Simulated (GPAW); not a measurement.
Crystal: Pb.

```
Pb
1.0
     0.00000    2.47502    2.47502
     2.47502    0.00000    2.47502
     2.47502    2.47502    0.00000
Pb
1
Direct
  0.00000 0.00000 0.00000
```

```yaml
Program: GPAW 26.7.0
Task: relaxation of cell and atoms
Functional: revPBE
Potentials_or_basis: the program's PAW data sets (release 1.2.1) made for this functional
Cutoff: 600 eV
Basis: pw
k_mesh: 9 × 9 × 9
Occupations: fermi-dirac, width 0.05 eV
Spin: no spin polarisation
```

At the start: pressure 3.2 GPa; volume 30.32 Å³/atom.

Task: How do energy, volume and symmetry change on relaxing?

Result: Over 4 steps the energy falls by 20.5 meV/atom and the volume is 32.56 Å³/atom (+7.4 %); space group Fm-3m (No. 225, to 0.05 Å).

The path:
```csv
step,energy change (eV),largest force (eV/Å),pressure (GPa),volume (Å³)
1,0.0000,0.0000,3.17,30.32
2,-0.0123,0.0000,1.89,31.11
3,-0.0204,0.0000,0.20,32.40
4,-0.0205,0.0000,0.01,32.56
```

Final structure:
```cif
data_structure
_symmetry_space_group_name_H-M 'P 1'
_symmetry_Int_Tables_number 1
_cell_length_a 3.5843
_cell_length_b 3.5843
_cell_length_c 3.5843
_cell_angle_alpha 60.000
_cell_angle_beta 60.000
_cell_angle_gamma 60.000
_cell_volume 32.56
loop_
_atom_site_label
_atom_site_type_symbol
_atom_site_fract_x
_atom_site_fract_y
_atom_site_fract_z
_atom_site_occupancy
Pb1 Pb 0.00000 0.00000 0.00000 1
```

The cell as given is a measured one (30.32 Å³/atom); revPBE puts the equilibrium volume +7.4 % from it, thermal expansion not counted.

Caveat: the real-space grid changes only in steps as the cell moves.

The revPBE cell relaxation behind this took 36 s of wall time on one thread of Arm Neoverse V1. The host was shared with other jobs.
